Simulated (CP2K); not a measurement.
## HfO2: equation of state with PBEsol

HfO2:

```
Hf O
1.0
     3.61685    0.00000    0.00000
     1.80843    3.13229    0.00000
     1.80843    1.04410    2.95315
Hf O
1 2
Direct
  0.00000 0.00000 0.00000
  0.75000 0.75000 0.75000
  0.25000 0.25000 0.25000
```

Measurements of this composition are mostly on another form, of space group No. 14.

```json
{"Program": "CP2K 2026.2", "Task": "equation of state", "Functional": "PBEsol", "Potentials or basis": "POTENTIAL_UZH Hf GTH-PBE-q12, O GTH-PBE-q6; DZVP-MOLOPT-PBE-GTH basis", "Density cutoff": "8163 eV", "k mesh": "9 × 9 × 9", "Occupations": "fermi-dirac, width 0.1 eV", "Spin": "no spin polarisation"}
```

The equilibrium volume is 10.52 Å³/atom (rough: see the caveat) and the bulk modulus is 273 GPa (rough).

Energy against volume, from the lowest point:
```csv
volume (Å³/atom),energy (meV/atom)
10.483,0.00
10.706,2.84
10.929,12.79
11.152,29.11
11.375,51.13
11.598,78.28
11.821,109.42
```

All runs of the series together: 2.8 min on 2 threads of Intel(R) Xeon(R) 6975P-C (Granite Rapids) (shared host).

Caveat: the minimum lies near or beyond the end of the volumes run; the potentials were made for another functional, which shifts forces and pressure; the basis of atomic orbitals isn't converged, which shifts pressures, moduli and gaps. Spin-orbit coupling is left out, which matters for the levels of Hf.
